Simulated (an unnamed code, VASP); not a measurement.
CsH: VASP beside the unnamed code

```xyz
4
Lattice="3.2008 3.2008 0.0000 -3.2008 3.2008 0.0000 0.0000 0.0000 6.6903" Properties=species:S:1:pos:R:3 pbc="T T T"
Cs    0.0000    0.0000    0.0000
Cs    0.0000    3.2008    3.3452
H     0.0000    3.2008    0.0000
H     0.0000    0.0000    3.3452
```

Change from the starting cell: uniaxial strain along c, a, b and atoms relaxed: +4.0 %.

Alike in both runs: functional PBE; k mesh 6 × 6 × 4; occupations gaussian, width 0.02 eV; no spin polarisation.

The unnamed code relaxed the structure, and its values are those at the end. VASP's run is a single point on that final structure, the one shown.

```csv
,VASP,unnamed code
version,VASP 6.6.1,unnamed code
potentials or method,"VASP PAW PBE potentials, release 64 (Cs_sv, H)","scalar-relativistic, plane waves, PAW"
plane-wave cutoff (eV),520,420
valence electrons in the cell,20,20
```

|  | VASP | unnamed code | unnamed code less VASP |
| --- | --- | --- | --- |
| gap on the k mesh at the Fermi level (eV) | 2.36 | 2.38 | +0.014 |
| least direct gap on the mesh (eV) | 2.36 | 2.38 | +0.014 |
| pressure (GPa) | -0.2 | -0.2 | 0.00 |

Caveats: spin-orbit coupling is left out, which moves the levels of the heavy elements. A k mesh can miss the band edges.
